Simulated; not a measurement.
Bulk crystal (SiC) after relaxation:

Space group F-43m (No. 216). a = 4.380 Å, b = 4.380 Å, c = 4.380 Å, α = 90.00°, β = 90.00°, γ = 90.00°
```json
{"atom": "Si", "site": "4c", "symmetry": "-43m", "x": "0.2500", "y": "0.2500", "z": "0.2500"}
{"atom": "C", "site": "4a", "symmetry": "-43m", "x": "0.0000", "y": "0.0000", "z": "0.0000"}
```

Miller indices refer to the conventional cell of F-43m (No. 216), a = 4.380 Å, b = 4.380 Å, c = 4.380 Å, α = 90.00°, β = 90.00°, γ = 90.00°. The bulk's gap is 1.37 eV.

The (110) slab of 8 planes, 10.8 Å thick with 15 Å of vacuum as cut; outer planes SiC (top) and SiC (bottom).

Computed with DFT PBE, scalar-relativistic, plane waves, PAW. Plane waves to 420 eV, a k mesh through Γ of 9×6×1 on the computed 16-atom cell and Gaussian smearing (0.05 eV); no spin polarisation. A dipole correction removes the field between periodic images along c.

Results for the relaxed slab:

```yaml
Surface_energy_mean_of_both_faces: 2.90 J/m²
Gap_of_the_slab_on_the_mesh: 0.52 eV
Bulk_valence_band_top_under_the_vacuum_level: 5.98 eV
Bulk_conduction_band_bottom_under_the_vacuum_level: 4.60 eV
```

Relaxation lowers the energy by 0.778 J/m² a face; the largest move is 0.316 Å.

| plane (bottom to top) | atoms | spacing to next, bulk (Å) | relaxed (Å) | change (%) | rumpling (Å) |
| --- | --- | --- | --- | --- | --- |
| 1 | SiC | 1.548 | 1.383 | -10.7 | 0.242 |
| 2 | SiC | 1.548 | 1.587 | +2.5 | 0.038 |
| 3 | SiC | 1.548 | 1.542 | -0.4 | 0.014 |
| 4 | SiC | 1.548 | 1.554 | +0.3 | 0.003 |
| 5 | SiC | 1.548 | 1.542 | -0.4 | 0.003 |
| 6 | SiC | 1.548 | 1.587 | +2.5 | 0.014 |
| 7 | SiC | 1.548 | 1.383 | -10.7 | 0.038 |
| 8 | SiC |  |  |  | 0.242 |

An odd mesh misses points on the zone edge, so a gap read on it can be too wide. Gaps are read on the k points sampled, so a band crossing between them can be missed.

Wall time of the runs, where recorded: PBE cell relaxation (2 atoms), 2.5 s; PBE single point (2 runs, 2 to 16 atoms), 1.4 to 11 s each; PBE relaxation (16 atoms), 58 s. They ran on 4 threads of Intel Xeon Platinum 8175M (Skylake/Cascade Lake). Launch command: `dft run input.yaml --threads 4 --pin off --max-ram 8192MiB --backend cpu --events-out ev --progress --plain --runs-dir out`. This isn't a like-for-like benchmark. The hosts were shared, so the times are rough. The program was a development build.
